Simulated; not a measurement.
# NaTiS2: response to strain, part 2 of 2

Aim: deform NaTiS2 (equal xx and yy strain of +1 %) and compute stress, forces and field gradients with LAPW, PAW and all-electron datasets made for the crystal.

DFT LDA; a database cell (COD). «Crystal datasets» are all-electron PAW datasets made for this crystal.

**5. Datasets made for this crystal**

Input file input.yaml:

```yaml
crystal:
  lattice:
    - [1.7518445352, 1.011427914, 6.86]
    - [-1.7518445352, 1.011427914, 6.86]
    - [0.0, -2.0228558279, 6.86]
  atoms:
    - { symbol: Na, position: [0.5, 0.5, 0.5] }
    - { symbol: Ti, position: [0.0, 0.0, 0.0] }
    - { symbol: S, position: [0.274, 0.274, 0.274] }
    - { symbol: S, position: [0.726, 0.726, 0.726] }
kpoints:
  mp_grid: { grid: [11, 11, 11] }
scf:
  occupations: { method: fermi_dirac, width: 0.08 }
hamiltonian:
  xc: lda
  pseudopotentials: { kind: all_electron, datasets: crystal }
output:
  forces: true
  stress: true
  eigenvalues: true
  efg: { contact_densities: true }
```

Run with:

```sh
$ dft run input.yaml --threads 1 --pin off --max-ram 4096MiB --backend cpu --events-out ev --progress --plain --runs-dir out
```

The log of the run:

```text
basis.fft_grid_basis auto: the FFT boxes are laid along the combinations [[1, 0, -1], [0, 1, -1], [0, 0, 1]] of the cell's own vectors, 3.504, 3.504 and 7.152 Å long. The dense box has 20×20×40 points. Along the cell's own vectors, as sized, it would have 40×40×40, 4.00 times as many. Of the 12 symmetry operations that the crystal satisfies within crystal.symmetry.tolerance (time reversal apart; of a slab, those that keep its plane) the dense box along the cell's own vectors carries 12, and the one as laid loses 8 of those. basis.fft_grid_basis: typed keeps the cell's own vectors: state it where this run's energies or levels are differenced outside the engine with another run's, or held beside a run that keeps those vectors.
hamiltonian.pseudopotentials.datasets: crystal makes datasets for this crystal and solves the spheres of its atoms anew in each pass: cutoff 280.0 eV, the density's 1120.0 eV; for an error of 0.50 meV an atom under PBE, 2.0 meV for the cell; an energy difference from a run of another recipe may be off by several times the error for the cell, under r2SCAN by more, where some 0.1 meV an atom stays at smaller errors; Na in spheres of 1.376 Å, 9 of its electrons in bands; S in spheres of 1.085 Å, 6 of its electrons in bands; Ti in spheres of 1.275 Å, 12 of its electrons in bands
Engine: dft
Pseudopotentials: kind: all_electron
Pseudopotential: Na, paw, valence charge 9, recommended cutoff 280 eV (normal), Koelling and Harmon's equation, gaussian nucleus
Pseudopotential: Ti, paw, valence charge 12, recommended cutoff 280 eV (normal), Koelling and Harmon's equation, gaussian nucleus
Pseudopotential: S, paw, valence charge 6, recommended cutoff 280 eV (normal), Koelling and Harmon's equation, gaussian nucleus
Functional definition: SPW92
  exchange = slater_x
  correlation = pw_c
Crystal: 4 atoms, lattice volume = 72.930 Å³
Basis set: ecut = 280 eV, 775 PW (Γ), FFT grids on a1−a3, a2−a3, a3
Bands: 21, of which v1, the nominal top of the filled ones, is band 17 counted from 1 (16 counted from 0)
Symmetry: 12 space group operations
Space group: R-3m (ITA 166), of the structure as read, at distance tolerance 4.2e-5 Å
k-points: 146 of 1331
Non-local potential: Na, projectors of the file, l = 0: 2, l = 1: 2
Non-local potential: Ti, projectors of the file, l = 0: 2, l = 1: 2, l = 2: 2
Non-local potential: S, projectors of the file, l = 0: 1, l = 1: 1, l = 2: 2
PAW form: soft (Blöchl's): semilocal exchange-correlation on the pseudo side does not see the compensation charge
PAW one-centre angular grid: Na, 110 points (default); XC on its mesh's 2019 points in the sphere
PAW one-centre angular grid: Ti, 590 points (default); XC on its mesh's 1927 points in the sphere
PAW one-centre angular grid: S, 110 points (default); XC on its mesh's 1909 points in the sphere
Initial density: superposition of atomic densities (neutral atoms: chi_scale 0, normalization atom)
Initial wavefunctions: pseudopotential atomic-orbital guess
Functional: x = slater, c = lda
iter 1 solved again at ethr=1.01e-2 eV; its pass at ethr=1.00e-1 eV (dr2=3.35e0 eV) is discarded
SCF iter   1: F=—  HF=-49251.146662 eV  |F-HF|=—  |Δ(HF+E_count)|=         —  Δρ=4.62e-2  dr2=3.33e0  ethr=1.01e-2  ⟨swp⟩=2.3  Hψ=15658  notcnv=0
preconditioner: auto → Kerker (q_TF=auto, 2.391 Å⁻¹)  [metal: Δε(μ)=0.025 eV  Ē_g=8.358 eV  σ=0.080 eV  W_gap=0.08  n_scr=16 (ndim 8)  ℏωp=17.9 eV  f_vac=0.000  D(μ)=3.26/eV (n_scr^D=30)]
SCF iter   2: F=—  HF=-49250.569238 eV  |F-HF|=—  |Δ(HF+E_count)|=   5.77e-1  Δρ=2.24e-2  dr2=1.69e0  ethr=1.01e-2  ⟨swp⟩=3.0  Hψ=6573  notcnv=0
SCF iter   3: F=—  HF=-49250.305068 eV  |F-HF|=—  |Δ(HF+E_count)|=   2.64e-1  Δρ=1.24e-2  dr2=6.07e-1  ethr=5.12e-3  ⟨swp⟩=3.7  Hψ=6495  notcnv=0  defer=25
SCF iter   4: F=—  HF=-49250.177912 eV  |F-HF|=—  |Δ(HF+E_count)|=   1.27e-1  Δρ=8.09e-3  dr2=2.63e-1  ethr=1.84e-3  ⟨swp⟩=3.3  Hψ=8443  notcnv=0  defer=2
SCF iter   5: F=—  HF=-49250.126489 eV  |F-HF|=—  |Δ(HF+E_count)|=   5.14e-2  Δρ=6.92e-3  dr2=4.78e-2  ethr=7.97e-4  ⟨swp⟩=4.6  Hψ=7740  notcnv=0  defer=6
SCF iter   6: F=—  HF=-49250.118246 eV  |F-HF|=—  |Δ(HF+E_count)|=   8.24e-3  Δρ=1.89e-3  dr2=5.52e-3  ethr=1.45e-4  ⟨swp⟩=3.1  Hψ=6427  notcnv=0  defer=5
SCF iter   7: F=—  HF=-49250.118694 eV  |F-HF|=—  |Δ(HF+E_count)|=   4.48e-4  Δρ=1.68e-3  dr2=2.93e-3  ethr=1.67e-5  ⟨swp⟩=4.0  Hψ=9166  notcnv=0
SCF iter   8: F=—  HF=-49250.118461 eV  |F-HF|=—  |Δ(HF+E_count)|=   2.34e-4  Δρ=5.83e-4  dr2=3.87e-4  ethr=8.88e-6  ⟨swp⟩=2.1  Hψ=5643  notcnv=0  defer=1
iter 9 solved again at ethr=5.78e-8 eV; its pass at ethr=1.17e-6 eV (dr2=1.91e-5 eV) is discarded
SCF iter   9: F=—  HF=-49250.118434 eV  |F-HF|=—  |Δ(HF+E_count)|=   2.64e-5  Δρ=1.25e-4  dr2=1.97e-5  ethr=5.78e-8  ⟨swp⟩=3.4  Hψ=12424  notcnv=0  defer=1
SCF iter  10: F=—  HF=-49250.118431 eV  |F-HF|=—  |Δ(HF+E_count)|=   3.22e-6  Δρ=4.47e-5  dr2=2.61e-6  ethr=5.78e-8  ⟨swp⟩=2.0  Hψ=5637  notcnv=0  defer=1
SCF iter  11: F=—  HF=-49250.118431 eV  |F-HF|=—  |Δ(HF+E_count)|=   4.13e-8  Δρ=1.27e-5  dr2=1.83e-7  ethr=7.92e-9  ⟨swp⟩=3.4  Hψ=6331  notcnv=0  defer=1
SCF iter  12: F=-49250.118431 eV  HF=-49250.118431 eV  |F-HF|=1.40e-9  |Δ(HF+E_count)|=   8.27e-9  Δρ=3.09e-6  dr2=1.30e-8  ethr=5.56e-10  ⟨swp⟩=3.1  Hψ=6132  notcnv=0  defer=1
SCF 1 converged in 12 iterations: F = -49250.118421 eV  dr2 = 1.30e-8
  Residual-converged pass: ⟨swp⟩=4.4  Hψ=9264  notcnv=0  max |occ|·‖R‖ = 6.5e-6 eV (tolerance 6.7e-6 eV)  dr2=1.27e-8  dr2_onsite=5.66e-9  max |Δocc| = 5.0e-9
SCF converged after 12 iterations
Free energy (F): -49250.118421 eV
Harris-Foulkes:  -49250.118421 eV  (|F-HF|=1.40e-9)
Internal energy: -49250.053502 eV  (E = F + TS)
E sigma→0 (E₀):  -49250.085962 eV
Entropy (-TS):   -0.064919 eV (-16.230 meV/atom)
Past the cutoff: the bands carry plane waves up to 1.75 times it, of which those up to 1.5 times it add -0.000291 eV an atom, each by itself; the spheres take 0.000169 eV an atom off the energy for waves past 1.75 times it
By the cutoff:   a pressure is off by up to 0.006 GPa (1.2 times the spheres' own share and the shells' term, over an atom's volume, and 0.004 GPa: a bound that held against runs at twice the plane waves)
Past the cutoffs: a stress includes 0.0001 GPa for waves and charges beyond them, in addition to the slope of what the spheres take
In the spheres:  the bands' charges fall short by 1.2e-6 e at most (sound up to 1e-3)
Fermi energy:    9.041715 eV
--- Per-component energies (eV) ---
  The terms above E_closure are by the made datasets' own strengths, without shells solved beside the bands.
--- Forces (eV/Å), atoms counted from 1 ---
  atom   1  Na     0.00000000    -0.00000000     0.00000000
  atom   2  Ti    -0.00000000     0.00000000    -0.00000000
  atom   3  S     -0.00000000    -0.00000000    -2.55076413
  atom   4  S      0.00000000     0.00000000     2.55076413
  max |Σ_I F_I| component: 4.44e-16 eV/Å
--- Stress (GPa, compression-positive) ---
        3.311005       0.000000       0.000000
        0.000000       3.311005       0.000000
        0.000000       0.000000       4.747510
  P = ⅓ Tr σ = 3.7898 GPa (37.898 kbar)
--- PAW observables at the nuclei: V_zz in 10²¹ V/m², potentials from the cell's mean, atoms counted from 1 ---
  atom   1  Na V_zz =    -0.669797   η = 0.0000   by run symmetry: allowed
            electrostatic potential = -976.334300 V   contact ρ = 5839.712330 e/Å³
  atom   2  Ti V_zz =    -1.692270   η = 0.0000   by run symmetry: allowed
            electrostatic potential = -2522.712904 V   contact ρ = 56465.788213 e/Å³
  atom   3  S  V_zz =    +0.359667   η = 0.0000   by run symmetry: allowed
            electrostatic potential = -1630.665586 V   contact ρ = 19619.769779 e/Å³
  atom   4  S  V_zz =    +0.359667   η = 0.0000   by run symmetry: allowed
            electrostatic potential = -1630.665586 V   contact ρ = 19619.769779 e/Å³
--- Band table (eV; the first three rows and the last of 146) ---
  k-point 0: bands = ["-48.0292", "-43.4718", "-24.6601", "-24.6601", "-24.5543", "-15.9628", "-15.9628", "-15.9498", "-5.8716", "-4.0795", "2.6410", "4.6068", "4.6068", "6.6412", "7.6731", "7.6731", "8.8870", "8.8870", "9.1508", "11.2157"]
  k-point 1: bands = ["-48.0284", "-43.4715", "-24.6706", "-24.6624", "-24.5523", "-15.9672", "-15.9638", "-15.9490", "-5.7738", "-4.0717", "2.7565", "4.3515", "4.6554", "6.8692", "7.0007", "7.3456", "9.0319", "9.2109", "9.2614", "11.4070"]
  k-point 2: bands = ["-48.0261", "-43.4708", "-24.6987", "-24.6685", "-24.5469", "-15.9792", "-15.9666", "-15.9467", "-5.4971", "-4.0521", "3.0791", "3.8952", "4.7846", "5.7863", "6.8152", "7.1444", "9.0035", "9.5985", "9.6802", "11.0867"]
  k-point 145: bands = ["-48.0284", "-43.4715", "-24.6706", "-24.6624", "-24.5522", "-15.9672", "-15.9638", "-15.9492", "-5.7287", "-4.1615", "3.3149", "4.1993", "4.6616", "5.8048", "6.9845", "7.3248", "9.0088", "9.2075", "10.1906", "11.4256"]
```

Run time: 50 s. Hardware: 1 thread of Arm Neoverse V2, shared host; peak memory 1 GiB.

This run gives: pressure 3.79 GPa; no gap; largest force 2.551 eV/Å; Vzz Na1 -0.67 (η = 0.00), Ti2 -1.69 (η = 0.00), S3 0.36 (η = 0.00) (10²¹ V/m²).

**6. Side by side**

Stress (GPa, compression positive):

```
          method    xx    yy    zz    yz    xz    xy
            LAPW  3.31  3.31  4.75  0.00  0.00  0.00
             PAW  3.28  3.28  4.73  0.00  0.00  0.00
crystal datasets  3.31  3.31  4.75  0.00  0.00  0.00
```

Forces (eV/Å):

| atom | LAPW x | LAPW y | LAPW z | PAW x | PAW y | PAW z | crystal datasets x | crystal datasets y | crystal datasets z |
| --- | --- | --- | --- | --- | --- | --- | --- | --- | --- |
| Na1 | 0.000 | 0.000 | 0.000 | 0.000 | 0.000 | 0.000 | 0.000 | 0.000 | 0.000 |
| Ti2 | 0.000 | 0.000 | 0.000 | 0.000 | 0.000 | 0.000 | 0.000 | 0.000 | 0.000 |
| S3 | 0.000 | 0.000 | -2.551 | 0.000 | 0.000 | -2.547 | 0.000 | 0.000 | -2.551 |
| S4 | 0.000 | 0.000 | 2.551 | 0.000 | 0.000 | 2.547 | 0.000 | 0.000 | 2.551 |

```
          method  pressure (GPa)  largest force (eV/Å)  Vzz Na1 (10²¹ V/m²)  Vzz Ti2 (10²¹ V/m²)  Vzz S3 (10²¹ V/m²)  SCF cycles, all passes
            LAPW            3.79                 2.551                    –                    –                   –                      11
             PAW            3.77                 2.547                -0.66                -1.58                0.36                       7
crystal datasets            3.79                 2.551                -0.67                -1.69                0.36                      12
```

**7. What came out**

The summary covers parts 1 to 2.

```
                                 quantity                                           value
                                 pressure  LAPW 3.79, PAW 3.77, crystal datasets 3.79 GPa
largest shear or deviatoric stress (LAPW)                                        0.96 GPa
```

What this shows: The largest part of the stress beyond the pressure is 0.96 GPa in size, in the zz component; the atoms are carried along and not relaxed. No run of the undeformed cell stands beside it, so the pressure holds what the given cell had before the change. PAW: stress within 0.03 GPa of LAPW, forces within 4 meV/Å. Crystal datasets: stress within 0.01 GPa of LAPW, forces within 1 meV/Å.
